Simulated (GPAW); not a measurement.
Runs of GPAW 26.7.0 on ZrTiN2. Symmetry: P4/mmm, No. 123, tetragonal system. Conventional cell: a = 3.159 Å, b = 3.159 Å, c = 4.460 Å, α = 90.00°, β = 90.00°, γ = 90.00°. Around Zr (site symmetry 4/mmm) lie 6 N at 2.23 Å. Ti (site symmetry 4/mmm) is surrounded by 6 N at 2.23 Å. Around N (site symmetry 4/mmm) lie 2 Ti at 2.23 Å and 4 Zr at 2.23 Å. N (site symmetry 4/mmm) is surrounded by 2 Zr at 2.23 Å and 4 Ti at 2.23 Å. The cell comes from a database or a generator and needn't be the stable form of this composition.

| task | level | potentials or basis | k mesh | cutoff (eV) | maxiter | convergence | band path | band points | gap on the mesh (eV) | pressure (GPa) |
| --- | --- | --- | --- | --- | --- | --- | --- | --- | --- | --- |
| single point | PBEsol | PAW data sets generated in the run's folder for this functional, pw | 7 × 7 × 5 | 600 | 120 | default | - | - | none | -17.3 |
| band structure | LDA | the program's PAW data sets (release 1.2.1) made for this functional, pw | 7 × 7 × 5 | 800 | 150 | - | GXMGZRAZ,XR,MA | 100 | - | -17.1 |
| single point | LDA | the program's PAW data sets (release 1.2.1) made for this functional, pw | 7 × 7 × 5 | 600 | 120 | default | - | - | none | -23.5 |
| band structure | PBEsol | PAW data sets generated in the run's folder for this functional, pw | 7 × 7 × 5 | 800 | 150 | - | GXMGZRAZ,XR,MA | 100 | - | (a) |

Alike in all rows: no spin polarisation; cell as given; smearing fermi-dirac 0.05 eV.

Q: Fill in the values left out.

A: (a) -11.3.

Caveats: the cutoff is short for stress and forces, so pressures can be off by a GPa or more (some runs); so large a pressure means that the cell lies far from this level's equilibrium, or that cutoff or potentials fall short (some runs).

A k mesh can miss the band edges, and the runs leave out spin-orbit coupling on Zr.

A gap of «none» marks a metal or a gap under the smearing width.

Wall-clock times with 4 atoms in the input: LDA single point, 27 s; PBEsol single point, 29 s; LDA band structure, 2.5 min; PBEsol band structure, 2.6 min. They ran on one thread of various AMD EPYC, Arm Neoverse and Intel Xeon processors. Each time covers all that its run computed. The hosts were shared with other jobs, which can slow a run.
